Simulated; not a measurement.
# TaRu: relaxed, then solved by several methods, part 2 of 2

What cell, bands and charges does TaRu have, and do the methods agree? The runs shown use PAW and LAPW. Its runs: cell and atoms relaxed (PAW); the reference run (LAPW and PAW).

DFT PBE; a database cell (COD).

## Step 3: The relaxed cell, LAPW

Input file input.yaml:

```yaml
crystal:
  lattice:
    - [3.0562505873, 0.0, 0.0]
    - [0.0, 3.0562505873, 0.0]
    - [0.0, 0.0, 3.4239266128]
  atoms:
    - { symbol: Ta, position: [0.5, 0.5, 0.5] }
    - { symbol: Ru, position: [0.0, 0.0, 0.0] }
kpoints:
  mp_grid: { grid: [13, 13, 12] }
  band_path:
    path:
      - [0.0, 0.0, 0.0]
      - [0.0, 0.5, 0.0]
      - [0.5, 0.5, 0.0]
      - [0.0, 0.0, 0.0]
      - [0.0, 0.0, 0.5]
      - [0.0, 0.5, 0.5]
      - [0.5, 0.5, 0.5]
      - [0.0, 0.0, 0.5]
      - [0.0, 0.5, 0.0]
    npoints: 14
scf:
  occupations: { method: fermi_dirac, width: 0.05 }
hamiltonian:
  xc: pbe
  pseudopotentials: { kind: all_electron, lapw: { basis_error: 0.0005 } }
output:
  forces: true
  stress: true
  eigenvalues: true
  populations: true
```

On the command line:

```sh
> dft run input.yaml --threads 1 --pin off --max-ram 2048MiB --backend cpu --events-out ev --progress --plain --runs-dir out
```

The program printed:

```text
Ta: projections on atomic orbitals take those of the free atom 1s2 2s2 2p6 3s2 3p6 3d10 4s2 4p6 4d10 4f14 5s2 5p6 5d3 6s2, of charge +0.00 (hamiltonian.pseudopotentials.projection_atoms)
Ru: projections on atomic orbitals take those of the free atom 1s2 2s2 2p6 3s2 3p6 3d10 4s2 4p6 4d7 5s1, of charge +0.00 (hamiltonian.pseudopotentials.projection_atoms)
LAPW: plane waves up to 8.759 Å⁻¹, error target 5.0e-4 eV per atom; small_component_spin mean_spin; Ru in spheres of 1.344 Å, 32 of its electrons in bands, Dirac shells []; Ta in spheres of 1.413 Å, 43 of its electrons in bands, Dirac shells []
Engine: dft
Pseudopotentials: kind: all_electron
Pseudopotential: Ta, LAPW, valence charge 43, Koelling and Harmon's equation, gaussian nucleus
Pseudopotential: Ru, LAPW, valence charge 32, Koelling and Harmon's equation, gaussian nucleus
Functional definition: PBE
  parameter kappa = 0.804
  parameter beta = 0.06672455060314922
  exchange = pbe_x(kappa = kappa, mu = beta*pi^2/3)
  correlation = pbe_c(beta = beta)
Crystal: 2 atoms, lattice volume = 31.982 Å³
Basis set: ecut = 292.28427939839764 eV, 381 PW (Γ), exchange–correlation at level 2
Bands: 45, of which v1, the nominal top of the filled ones, is band 38 counted from 1 (37 counted from 0)
Symmetry: 16 space group operations
Space group: P4/mmm (ITA 123), of the structure as read, at distance tolerance 3.2e-5 Å
k-points: 196 of 2028
Non-local potential: Ta, projectors of the file, none
Non-local potential: Ru, projectors of the file, none
Initial density: superposition of atomic densities (chi_scale 0.1, normalization cell, long waves kept (reshape's long-wave potential 0.00 eV rms))
Initial wavefunctions: plane waves of lowest kinetic energy (no species holds an atomic orbital)
Functional: x = pbe(κ = 0.804, μ = 0.2195149727645171), c = pbe(β = 0.06672455060314922)
iter 1 solved again at ethr=1.28e-3 eV; its pass at ethr=1.00e-1 eV (dr2=9.58e-1 eV) is discarded
SCF iter   1: F=—  HF=-547865.828244 eV  |F-HF|=—  |Δ(HF+E_count)|=         —  Δρ=5.42e-2  dr2=9.59e-1  ethr=1.28e-3  ⟨swp⟩=2.1  Hψ=52714  notcnv=0
preconditioner: auto → Kerker (q_TF=auto, 3.145 Å⁻¹)  [metal: Δε(μ)=0.015 eV  Ē_g=20.977 eV  σ=0.050 eV  W_gap=0.08  n_scr=18 (ndim 8)  ℏωp=37.7 eV  f_vac=0.000  D(μ)=2.20/eV (n_scr^D=26)]
SCF iter   2: F=—  HF=-547866.115689 eV  |F-HF|=—  |Δ(HF+E_count)|=   2.87e-1  Δρ=7.53e-2  dr2=3.52e0  ethr=1.28e-3  ⟨swp⟩=2.5  Hψ=26381  notcnv=0  recentre
SCF iter   3: F=—  HF=-547865.014827 eV  |F-HF|=—  |Δ(HF+E_count)|=    1.10e0  Δρ=2.24e-2  dr2=1.01e-1  ethr=1.28e-3  ⟨swp⟩=2.0  Hψ=24304  notcnv=0
SCF iter   4: F=—  HF=-547864.912693 eV  |F-HF|=—  |Δ(HF+E_count)|=         —  Δρ=8.50e-3  dr2=3.34e-2  ethr=1.35e-4  ⟨swp⟩=2.0  Hψ=27403  notcnv=0
the basis was enlarged: its passes take 649.3 KiB over the memory plan, 1 of 1 planned eigensolver slots
SCF iter   5: F=—  HF=-547864.906700 eV  |F-HF|=—  |Δ(HF+E_count)|=   5.99e-3  Δρ=5.43e-3  dr2=9.90e-3  ethr=4.45e-5  ⟨swp⟩=2.0  Hψ=25817  notcnv=0
SCF iter   6: F=—  HF=-547864.909512 eV  |F-HF|=—  |Δ(HF+E_count)|=   2.81e-3  Δρ=3.14e-3  dr2=3.62e-3  ethr=1.32e-5  ⟨swp⟩=2.0  Hψ=25963  notcnv=0
SCF iter   7: F=—  HF=-547864.908234 eV  |F-HF|=—  |Δ(HF+E_count)|=   1.28e-3  Δρ=1.68e-3  dr2=1.48e-3  ethr=4.83e-6  ⟨swp⟩=2.0  Hψ=26012  notcnv=0
iter 8 solved again at ethr=6.43e-8 eV; its pass at ethr=1.98e-6 eV (dr2=4.82e-5 eV) is discarded
SCF iter   8: F=—  HF=-547864.907857 eV  |F-HF|=—  |Δ(HF+E_count)|=   3.77e-4  Δρ=4.51e-4  dr2=4.81e-5  ethr=6.43e-8  ⟨swp⟩=2.0  Hψ=44119  notcnv=0
SCF iter   9: F=—  HF=-547864.907832 eV  |F-HF|=—  |Δ(HF+E_count)|=   2.48e-5  Δρ=1.46e-4  dr2=4.14e-6  ethr=6.42e-8  ⟨swp⟩=2.0  Hψ=26082  notcnv=0
SCF iter  10: F=—  HF=-547864.907834 eV  |F-HF|=—  |Δ(HF+E_count)|=   2.15e-6  Δρ=1.01e-4  dr2=6.32e-6  ethr=5.52e-9  ⟨swp⟩=2.0  Hψ=26082  notcnv=0
SCF iter  11: F=—  HF=-547864.907833 eV  |F-HF|=—  |Δ(HF+E_count)|=   1.43e-6  Δρ=2.71e-5  dr2=4.47e-7  ethr=5.52e-9  ⟨swp⟩=2.0  Hψ=26082  notcnv=0
SCF iter  12: F=-547864.907833 eV  HF=-547864.907833 eV  |F-HF|=7.14e-8  |Δ(HF+E_count)|=   5.90e-8  Δρ=9.68e-6  dr2=5.52e-8  ethr=5.96e-10  ⟨swp⟩=2.0  Hψ=26082  notcnv=0
SCF 1 converged in 12 iterations: F = -547864.907833 eV  dr2 = 5.52e-8
NSCF: frozen V_eff on 113 k-points
SCF converged after 12 iterations
Free energy (F): -547864.907833 eV
Harris-Foulkes:  -547864.907833 eV  (|F-HF|=7.14e-8)
Internal energy: -547864.890553 eV  (E = F + TS)
E sigma→0 (E₀):  -547864.899193 eV
Entropy (-TS):   -0.017280 eV (-8.640 meV/atom)
Fermi energy:    25.537704 eV
--- Per-component energies (eV) ---
  E_band       = -9065.711591
  E_kinetic    = 602147.732937
  E_xc         = -12264.978976
  E_electrostatic = -1137747.644515  (all electrons and nuclei)
  E_smearing   = -0.017280  (= −TS)
  E_closure    = 0.000000  (closes the sum)
  E_atoms      = -547845.313447  (free atoms, spherical and without spin; not in F)
  Σ components = -547864.907833   (vs F -547864.907833, Δ=0.00e0)
  Basis errors (estimates in eV, not in F): energy 1.2e-4 per atom: plane waves 1.0e-4 (5.3e-5 summed), levels above the bands 1.2e-88, relativity 3.7e-8, radial functions 1.9e-5, core shells 3.0e-8; eigenvalues (radial functions only) 1.6e-6; not estimated: angular momenta, meshes, grids; target (lapw.basis_error) 5.0e-4; muffin-tin radii Ru 1.344 Å, Ta 1.413 Å
--- Forces (eV/Å), atoms counted from 1 ---
  atom   1  Ta     0.00000000     0.00000000     0.00000000
  atom   2  Ru    -0.00000000     0.00000000     0.00000000
  max |Σ_I F_I| component: 3.94e-30 eV/Å
--- Stress (GPa, compression-positive) ---
        0.103825       0.000000       0.000000
        0.000000       0.103825       0.000000
        0.000000       0.000000       0.120998
  P = ⅓ Tr σ = 0.1095 GPa (1.095 kbar)
--- Band table (eV; the first three rows and the last of 196) ---
  k-point 0: bands = ["-418.0941", "-418.0787", "-418.0787", "-370.2395", "-370.2395", "-370.2387", "-244.1614", "-244.1610", "-244.1350", "-244.1350", "-244.1126", "-191.8057", "-191.7972", "-191.7957", "-191.7865", "-191.7865", "-47.3409", "-42.8583", "-17.3368", "-17.2965", "-17.2965", "-9.2872", "-9.1467", "-9.1467", "5.3167", "5.3185", "5.3185", "5.3262", "5.3336", "5.3336", "5.3365", "16.9726", "19.8169", "20.0499", "23.2430", "23.2430", "24.1396", "25.9442", "27.3609", "29.8331", "29.9408", "29.9408", "31.8249", "34.8680", "34.8680"]
  k-point 1: bands = ["-418.0941", "-418.0787", "-418.0787", "-370.2395", "-370.2395", "-370.2387", "-244.1614", "-244.1610", "-244.1350", "-244.1350", "-244.1126", "-191.8057", "-191.7972", "-191.7957", "-191.7865", "-191.7865", "-47.3406", "-42.8582", "-17.3387", "-17.2958", "-17.2958", "-9.2994", "-9.1474", "-9.1474", "5.3160", "5.3186", "5.3186", "5.3260", "5.3338", "5.3338", "5.3363", "17.1037", "19.9052", "20.1150", "23.2648", "23.2648", "24.1747", "25.7889", "27.3345", "29.5736", "29.5736", "29.7579", "31.4412", "35.3808", "35.3808"]
  k-point 2: bands = ["-418.0941", "-418.0787", "-418.0787", "-370.2395", "-370.2395", "-370.2387", "-244.1614", "-244.1610", "-244.1350", "-244.1350", "-244.1126", "-191.8057", "-191.7972", "-191.7957", "-191.7865", "-191.7865", "-47.3398", "-42.8581", "-17.3439", "-17.2939", "-17.2939", "-9.3324", "-9.1494", "-9.1494", "5.3140", "5.3189", "5.3189", "5.3252", "5.3342", "5.3342", "5.3359", "17.4861", "20.1501", "20.3082", "23.3318", "23.3318", "24.2749", "25.3602", "27.2219", "28.7725", "28.7725", "29.5504", "30.5384", "36.6138", "36.6138"]
  k-point 195: bands = ["-418.0941", "-418.0787", "-418.0787", "-370.2395", "-370.2395", "-370.2387", "-244.1614", "-244.1610", "-244.1350", "-244.1350", "-244.1126", "-191.8057", "-191.7972", "-191.7957", "-191.7865", "-191.7865", "-47.3139", "-42.8147", "-17.4263", "-17.4257", "-17.3389", "-9.5414", "-9.5401", "-9.3752", "5.3132", "5.3132", "5.3202", "5.3257", "5.3297", "5.3298", "5.3473", "21.7425", "22.0423", "22.1969", "22.5294", "23.0204", "23.0312", "25.1936", "25.9421", "29.1713", "30.4946", "33.2365", "33.6500", "35.2027", "35.4533"]
--- Löwdin populations: 2 sites ---
  site symbol       q [e]
     0     Ta     72.7056
     1     Ru     44.0876
  spilling = 0.001768 (of n_electrons = 117.000000)
```

It took 2.4 min on 1 thread of Arm Neoverse V2, shared host; peak memory 1 GiB.

Read from it: pressure 0.11 GPa; no gap.

Levels at the path's labelled points, in eV from the Fermi level:

```
point  band 35  band 36  band 37  band 38  band 39  band 40  band 41
    Γ    -2.29    -2.29    -1.40     0.41     1.82     4.30     4.40
    X    -2.55    -1.96    -1.92    -1.15    -0.69     0.54     1.72
    M    -4.48     0.33     1.21     1.40     1.40     3.03     4.60
    Γ    -2.29    -2.29    -1.40     0.41     1.82     4.30     4.40
    Z    -2.46    -1.73    -1.73    -0.77     0.00     0.89     0.89
    R    -3.30    -0.86     0.54     0.62     0.62     1.02     4.23
    A    -3.16    -2.48    -2.48    -0.33     0.36     3.66     5.16
    Z    -2.46    -1.73    -1.73    -0.77     0.00     0.89     0.89
    X    -2.55    -1.96    -1.92    -1.15    -0.69     0.54     1.72
```

## Step 4: The relaxed cell, PAW

Input file input.yaml:

```yaml
crystal:
  lattice:
    - [3.0562505873, 0.0, 0.0]
    - [0.0, 3.0562505873, 0.0]
    - [0.0, 0.0, 3.4239266128]
  atoms:
    - { symbol: Ta, position: [0.5, 0.5, 0.5] }
    - { symbol: Ru, position: [0.0, 0.0, 0.0] }
kpoints:
  mp_grid: { grid: [13, 13, 12] }
scf:
  occupations: { method: fermi_dirac, width: 0.05 }
hamiltonian:
  xc: pbe
  pseudopotentials: { kind: paw }
output:
  forces: true
  stress: true
  eigenvalues: true
  efg: { contact_densities: true }
  populations: true
  write_density: true
  write_potential: true
  elf: true
  volumetric_format: npy
```

On the command line:

```sh
> dft run input.yaml --threads 1 --pin off --max-ram 2048MiB --backend cpu --events-out ev --progress --plain --runs-dir out
```

The program printed:

```text
Ru, Ta: output.efg is read without spin–orbit coupling, which moves field gradients at and beside such atoms by some per cent and up to a factor of two; PAW files take it under magnetization.noncollinear and magnetization.spin_orbit
[... 9 set-up lines as earlier in the session ...]
Crystal: 2 atoms, lattice volume = 31.982 Å³
Basis set: ecut = 420 eV, 643 PW (Γ), exchange–correlation on 48×48×48 points (8 copies of the dense FFT grid, shifted against one another)
Bands: 19, of which v1, the nominal top of the filled ones, is band 15 counted from 1 (14 counted from 0)
[... 2 set-up lines as earlier in the session ...]
k-points: 196 of 2028
[... 8 set-up lines as earlier in the session ...]
SCF iter   1: F=—  HF=-15811.561861 eV  |F-HF|=—  |Δ(HF+E_count)|=         —  Δρ=4.42e-3  dr2=8.46e-3  ethr=1.77e-3  ⟨swp⟩=5.5  Hψ=15789  notcnv=0
preconditioner: auto → none  [metal: Δε(μ)=0.008 eV  Ē_g=5.493 eV  σ=0.050 eV  W_gap=0.04  n_scr=6 (ndim 8)  ℏωp=23.7 eV  f_vac=0.000  D(μ)=2.07/eV (n_scr^D=18)  sad-step TF]
SCF iter   2: F=—  HF=-15811.562709 eV  |F-HF|=—  |Δ(HF+E_count)|=   8.48e-4  Δρ=3.27e-3  dr2=5.77e-3  ethr=2.92e-5  ⟨swp⟩=2.2  Hψ=7368  notcnv=0
SCF iter   3: F=—  HF=-15811.562054 eV  |F-HF|=—  |Δ(HF+E_count)|=   6.55e-4  Δρ=7.74e-4  dr2=9.87e-5  ethr=1.99e-5  ⟨swp⟩=1.2  Hψ=3783  notcnv=0
SCF iter   4: F=—  HF=-15811.562054 eV  |F-HF|=—  |Δ(HF+E_count)|=   2.73e-7  Δρ=3.50e-4  dr2=4.22e-5  ethr=3.41e-7  ⟨swp⟩=2.0  Hψ=6599  notcnv=0
SCF iter   5: F=—  HF=-15811.562050 eV  |F-HF|=—  |Δ(HF+E_count)|=   3.85e-6  Δρ=4.43e-5  dr2=1.53e-7  ethr=1.45e-7  ⟨swp⟩=2.6  Hψ=5828  notcnv=0
SCF iter   6: F=-15811.562050 eV  HF=-15811.562050 eV  |F-HF|=9.15e-9  |Δ(HF+E_count)|=   9.59e-8  Δρ=8.35e-6  dr2=1.93e-8  ethr=3.45e-10  ⟨swp⟩=8.4  Hψ=24479  notcnv=0
SCF 1 converged in 6 iterations: F = -15811.562050 eV  dr2 = 1.93e-8
SCF converged after 6 iterations
Free energy (F): -15811.562050 eV
Harris-Foulkes:  -15811.562050 eV  (|F-HF|=9.15e-9)
Internal energy: -15811.544781 eV  (E = F + TS)
E sigma→0 (E₀):  -15811.553416 eV
Entropy (-TS):   -0.017269 eV (-8.634 meV/atom)
Fermi energy:    21.114041 eV
--- Per-component energies (eV) ---
  E_band       = -179.262485
  E_kinetic    = 879.770662
  E_local      = -1943.634287  (includes V_loc(G=0)·N_el)
  E_nonlocal   = 357.241770
  E_hartree    = 652.698421
  E_xc         = -409.136685
  E_vxc        = -443.405550  (∫ρ·V_xc dr)
  E_paw        = -11857.286473  (= ΣΔE_a)
  E_vpaw       = -334.630384  (= ΣTr[D̂ρ^β])
  E_aug_tail   = -0.000019  (compensation charges beyond the density's cutoff)
  E_ewald      = -3491.198170
  E_smearing   = -0.017269  (= −TS)
  E_closure    = -0.000000  (closes the sum)
  Σ components = -15811.562050   (vs F -15811.562050, Δ=0.00e0)
--- Forces (eV/Å), atoms counted from 1 ---
  atom   1  Ta     0.00000000     0.00000000     0.00000000
  atom   2  Ru    -0.00000000     0.00000000     0.00000000
  max |Σ_I F_I| component: 1.97e-30 eV/Å
--- Stress (GPa, compression-positive) ---
        0.019180       0.000000       0.000000
        0.000000       0.019180       0.000000
        0.000000       0.000000      -0.002731
  P = ⅓ Tr σ = 0.0119 GPa (0.119 kbar)
--- PAW observables at the nuclei: V_zz in 10²¹ V/m², potentials from the cell's mean, atoms counted from 1 ---
  atom   1  Ta V_zz =    +1.376264   η = 0.0000   by run symmetry: allowed
            electrostatic potential = -14500.998574 V   contact ρ = 8154575.510020 e/Å³
  atom   2  Ru V_zz =    +1.846836   η = 0.0000   by run symmetry: allowed
            electrostatic potential = -6805.331485 V   contact ρ = 719495.840828 e/Å³
--- Band table (eV; the first three rows and the last of 196) ---
  k-point 0: bands = ["-51.7656", "-47.2807", "-21.7622", "-21.7220", "-21.7220", "-13.7080", "-13.5664", "-13.5664", "12.5512", "15.3924", "15.6254", "18.8193", "18.8193", "19.7162", "21.5198", "22.9365", "25.4086", "25.5164", "25.5164"]
  k-point 1: bands = ["-51.7653", "-47.2807", "-21.7641", "-21.7214", "-21.7214", "-13.7201", "-13.5671", "-13.5671", "12.6822", "15.4806", "15.6905", "18.8412", "18.8412", "19.7513", "21.3645", "22.9102", "25.1498", "25.1498", "25.3336"]
  k-point 2: bands = ["-51.7645", "-47.2806", "-21.7693", "-21.7195", "-21.7195", "-13.7531", "-13.5691", "-13.5691", "13.0642", "15.7253", "15.8834", "18.9080", "18.9080", "19.8514", "20.9360", "22.7977", "24.3495", "24.3495", "25.1266"]
  k-point 195: bands = ["-51.7383", "-47.2372", "-21.8524", "-21.8518", "-21.7648", "-13.9609", "-13.9596", "-13.7958", "17.3170", "17.6169", "17.7708", "18.1049", "18.5973", "18.6079", "20.7696", "21.5182", "24.7480", "26.0712", "28.8216"]
--- Löwdin populations: 2 sites ---
  site symbol       q [e]
     0     Ta     12.6712
     1     Ru     16.1099
  spilling = 0.007548 (of n_electrons = 29.000000)
```

Run time: 9.5 s. Hardware: 1 thread of Arm Neoverse V2, shared host; peak memory 0.44 GiB.

Read from it: pressure 0.01 GPa; no gap; Vzz Ta1 1.38 (η = 0.00), Ru2 1.85 (η = 0.00) (10²¹ V/m²).

Density in a lattice plane of the grid's cell (edges 3.06 and 3.42 Å, at 0.000 of the third edge), which holds Ru.

Ten even steps from '0' (0.21 e/Å³) to '9' (10.12 e/Å³):
```
9986421000000000124689
8775320000000000023577
5543210000000000012345
3221100000000000001122
1110000000000000000011
0000000000000000000000
0000000000000000000000
0000000000000000000000
0000000000000000000000
0000000000000000000000
0000000000000000000000
0000000000000000000000
0000000000000000000000
0000000000000000000000
1110000000000000000011
3221100000000000001122
5543210000000000012345
8775320000000000023577
9986421000000000124689
9987521000000000125789
```
Columns run along the first of these edges and rows up along the second, over one cell in 22 and 20 even steps from the bottom left corner. Atoms in the plane (fractional): Ru at (0.00, 0.00).

ELF in the same plane.

Ten even steps from ' ' (0.14) to '@' (0.66):
```
--++##@@@@**--..  ::--==--::  ..--**@@@@##++
##%%@@@@@@**--....::==++==::....--**@@@@@@%%
@@@@@@@@##==::..::--==++==--::..::==##@@@@@@
######**++--::::--==++**++==--::::--++**####
======----::----==++******++==----::----====
....::::::----==++++******++++==----::::::..
......::--====++++++++++++++++++====--::....
::::::--====++++++==========++++++====--::::
------==============------==============----
----==============----------==============--
------==============------==============----
::::::--====++++++==========++++++====--::::
......::--====++++++++++++++++++====--::....
....::::::----==++++******++++==----::::::..
======----::----==++******++==----::----====
######**++--::::--==++**++==--::::--++**####
@@@@@@@@##==::..::--==++==--::..::==##@@@@@@
##%%@@@@@@**--....::==++==::....--**@@@@@@%%
--++##@@@@**--..  ::--==--::  ..--**@@@@##++
  ::**%%@@##==..  ..--==--..  ..==##@@%%**::
```
Columns run along the first of these edges and rows up along the second, over one cell in 22 and 20 even steps from the bottom left corner. Atoms in the plane (fractional): Ru at (0.00, 0.00).

Both are smooth fields of the valence electrons: close to the nuclei they are not physical.

Outside the cores ELF peaks at 0.48 between the atoms, 1.7 Å from Ta.

## Step 5: Side by side

| run | pressure (GPa) | Vzz Ta1 (10²¹ V/m²) | Vzz Ru2 (10²¹ V/m²) | SCF cycles, all passes |
| --- | --- | --- | --- | --- |
| Relaxed cell, LAPW | 0.11 | – | – | 12 |
| Relaxed cell, PAW | 0.01 | 1.38 | 1.85 | 6 |

## Step 6: Outcome

What follows sums up all 2 parts.

| quantity | value |
| --- | --- |
| volume, relaxed (PAW) | 15.991 Å³/atom, P4/mmm |
| gap (LAPW) | none |

Relaxing changes the volume by +1.2 %, to 15.99 Å³/atom. The count of 75 electrons in bands leaves a band partly filled, so there is no gap. In pressure, PAW differs from LAPW by -0.10 GPa. Spin-orbit coupling is left out, though the cell holds Ta; in elements this heavy it can shift bands and gaps by tenths of an eV.
